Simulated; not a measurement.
Runs of the program on GaAs. The structure is orthorhombic, space group Pmm2 (No. 25). Conventional cell: a = 2.675 Å, b = 5.269 Å, c = 2.822 Å, α = 90.00°, β = 90.00°, γ = 90.00°. As (site symmetry mm2) is surrounded by 4 As at 2.68 to 2.82 Å and 2 Ga at 2.82 Å. Around Ga (site symmetry mm2) lie 4 Ga at 2.68 to 2.82 Å and 2 As at 2.82 Å. Measurements of this composition are mostly on another form, of space group No. 216.

```csv
task,level,spin,cell,k mesh,points for each segment of the path,gap on the mesh (eV),pressure (GPa),relaxed volume (Å³/atom),largest force (eV/Å)
band structure,LDA,"SOC, no magnetisation",as given,7 × 4 × 7,14,none,(b),-,0.05
relaxation of cell and atoms,LDA,off,relaxed,10 × 5 × 9,-,none,0.0,(c),-
relaxation of cell and atoms,PBEsol,off,relaxed,10 × 5 × 9,-,none,0.0,19.14,-
band structure,PBEsol,off,as given,10 × 5 × 9,14,none,(a),-,0.07
band structure,LDA,off,as given,10 × 5 × 9,14,none,-5.2,-,0.10
```

Alike in all rows: potentials or basis built-in PAW; cutoff (eV) 420; smearing fermi-dirac 0.05 eV.

Question: Fill in the values left out.

Answer: (a) -3.6; (b) -5.1; (c) 18.63.

Caveats: the PAW data sets come from PBE, with cores solved anew for the run's functional, which leaves a small shift of forces and pressure; the plane-wave basis is chosen anew once the cell has moved, so the energies of steps on either side of that aren't comparable (some runs).

A k mesh can miss the band edges, and rows without SOC leave out spin-orbit coupling on As, Ga.

A gap of «none» marks a metal or a gap under the smearing width.

Runs at the PBE level aren't shown here.

Wall-clock times with 2 atoms in the input: PBEsol band structure, 4.2 s; LDA band structure, 5.7 s; LDA band structure with spin-orbit coupling, 12 s; PBEsol cell relaxation, 22 s; LDA cell relaxation, 23 s. They ran on 2 threads of Intel Xeon Platinum 8488C (Sapphire Rapids). Launch command: `dft run input.yaml --threads 2 --pin off --max-ram 5632MiB --backend cpu --events-out ev --progress --plain --runs-dir out`. This isn't a like-for-like benchmark. The hosts were shared with other jobs. The program was a development build.
